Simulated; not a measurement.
Equation of state of SrPb3

```xyz
4
Lattice="4.9550 0.0000 0.0000 0.0000 4.9550 0.0000 0.0000 0.0000 5.0250" Properties=species:S:1:pos:R:3 pbc="T T T"
Sr    0.0000    0.0000    0.0000
Pb    2.4775    2.4775    0.0000
Pb    0.0000    2.4775    2.5125
Pb    2.4775    0.0000    2.5125
```

The cell is COD entry 1523141, as deposited and not checked against the literature; nothing was relaxed. It is an old determination, and later ones may differ.

Spin–orbit coupling is left out, though it moves levels of the heavy atoms by tenths of an eV or more.

Levels of theory: DFT, LDA, all-electron LAPW, scalar-relativistic; DFT, LDA, PAW with the program's default frozen-core files, scalar-relativistic.

For LAPW: a Γ-centred 7×7×7 k mesh, Fermi–Dirac smearing of 0.03 eV, basis error target 1 meV/atom, no spin polarisation. PAW takes a cutoff of 420 eV at this cell (files made with PBE, cores remade for this functional). The runs share mesh, smearing and spin set-up. Plane-wave (PAW) pressures include the program's estimate of the Pulay term.

The cell above is scaled evenly, with fractional coordinates and shape held.

```json
{"V/V(cell)": "0.9400", "V (Å³/atom)": "28.993", "P, LAPW (GPa)": "-0.04", "P, PAW (GPa)": "-0.05", "free energy over the lowest listed, PAW (meV/atom)": "0.0"}
{"V/V(cell)": "0.9600", "V (Å³/atom)": "29.610", "P, LAPW (GPa)": "-0.95", "P, PAW (GPa)": "-0.95", "free energy over the lowest listed, PAW (meV/atom)": "2.0"}
{"V/V(cell)": "0.9800", "V (Å³/atom)": "30.227", "P, LAPW (GPa)": "-1.74", "P, PAW (GPa)": "-1.74", "free energy over the lowest listed, PAW (meV/atom)": "7.2"}
{"V/V(cell)": "0.9900", "V (Å³/atom)": "30.535", "P, LAPW (GPa)": "-2.10", "P, PAW (GPa)": "-2.11", "free energy over the lowest listed, PAW (meV/atom)": "10.9"}
{"V/V(cell)": "1.0000", "V (Å³/atom)": "30.843", "P, LAPW (GPa)": "-2.44", "P, PAW (GPa)": "-2.45", "free energy over the lowest listed, PAW (meV/atom)": "15.3"}
{"V/V(cell)": "1.0100", "V (Å³/atom)": "31.152", "P, LAPW (GPa)": "-2.77", "P, PAW (GPa)": "-2.77", "free energy over the lowest listed, PAW (meV/atom)": "20.3"}
{"V/V(cell)": "1.0200", "V (Å³/atom)": "31.460", "P, LAPW (GPa)": "?", "P, PAW (GPa)": "?", "free energy over the lowest listed, PAW (meV/atom)": "?"}
{"V/V(cell)": "1.0400", "V (Å³/atom)": "32.077", "P, LAPW (GPa)": "-3.62", "P, PAW (GPa)": "-3.62", "free energy over the lowest listed, PAW (meV/atom)": "38.8"}
{"V/V(cell)": "1.0600", "V (Å³/atom)": "32.694", "P, LAPW (GPa)": "-4.10", "P, PAW (GPa)": "-4.11", "free energy over the lowest listed, PAW (meV/atom)": "53.7"}
```

Question: Fill in the row V/V(cell) = 1.0200.

Answer: P, LAPW (GPa) = -3.07, P, PAW (GPa) = -3.07, free energy over the lowest listed, PAW (meV/atom) = 25.9.

Run times: 18 timed runs behind this (inputs of 4 atoms) took 14 s to 2.7 min of wall time each (median 78 s), on one thread of Arm Neoverse V1. Launch command: `dft run input.yaml --threads 1 --pin off --max-ram 4096MiB --backend cpu --events-out ev --progress --plain --runs-dir out`. The hosts were shared with other jobs. The program was a development build.
